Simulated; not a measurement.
# ¹¹⁹Sn Mössbauer parameters in Mg2SnO4

Cell: a computed structure from the Materials Project (it need not be an observed phase), atoms as given.

Space group Imma (No. 74); a = 6.0441, b = 6.2228, c = 8.6045 Å.

| site | Wyckoff | site symmetry | x | y | z |
| --- | --- | --- | --- | --- | --- |
| Mg1 | 4e | mm2 | 0.5000 | 0.7500 | 0.3618 |
| Mg3 | 4c | .2/m. | 0.7500 | 0.2500 | 0.2500 |
| Sn | 4b | 2/m.. | 0.5000 | 0.0000 | 0.0000 |
| O7 | 8i | .m. | 0.7663 | 0.2500 | 0.4966 |
| O8 | 8h | m.. | 0.0000 | 0.4816 | 0.2641 |

One atom of each set is listed; the run and its k-mesh use a cell of 14 atoms with edges of 6.11, 6.11, 6.11 Å.

Method: Kohn–Sham DFT, PBE, plane waves and PAW, scalar-relativistic, 420 eV cutoff, Γ-centred 6×6×6 k-points, Fermi–Dirac smearing 0.02 eV.

Isomer shifts (against SnO₂) follow from the electron density at the nucleus, δ = α(ρ − ρ₀), with α = 0.099 mm s⁻¹ a₀³ and ρ₀ = 183191.44 a₀⁻³ from a line fitted to 8 measured compounds at this level of theory (rms miss 0.12 mm/s). ΔE_Q = ½eQV_zz(1 + η²/3)^½ with Q = -0.132 b for the 23.9 keV state.

(1) What would the ¹¹⁹Sn spectrum's parameters be?

Answers

(1) 

| site | atoms | first shell | ρ − ρ₀ (a₀⁻³) | δ (mm/s) | ΔE_Q (mm/s) | η |
| --- | --- | --- | --- | --- | --- | --- |
| Sn | 2 | 6 O at 2.03–2.10 Å | 1.6 | 0.16 | 0.95 | 0.53 |

The shift of Sn is typical of Sn(IV) in an ionic setting.

At this cell the PBE pressure is 5 GPa, so with PBE the cell would grow if it were relaxed. The entry's cell may itself be off. The largest force is 0.3 eV/Å, so the atoms aren't at the calculated equilibrium and relaxing them would move these values. Without spin–orbit coupling (the program notes it for Sn) the gradients can shift by some per cent, and by up to a factor of two, as the program warns.

Hardware: 1 thread of Intel Xeon 6975P-C (Granite Rapids) (x86_64; 48 cores open to the job, memory cap 2.5 GiB, no GPU), a shared host with a load of 0.4 a core. Wall time 21 s, CPU time 21 s, peak memory 0.77 GiB.
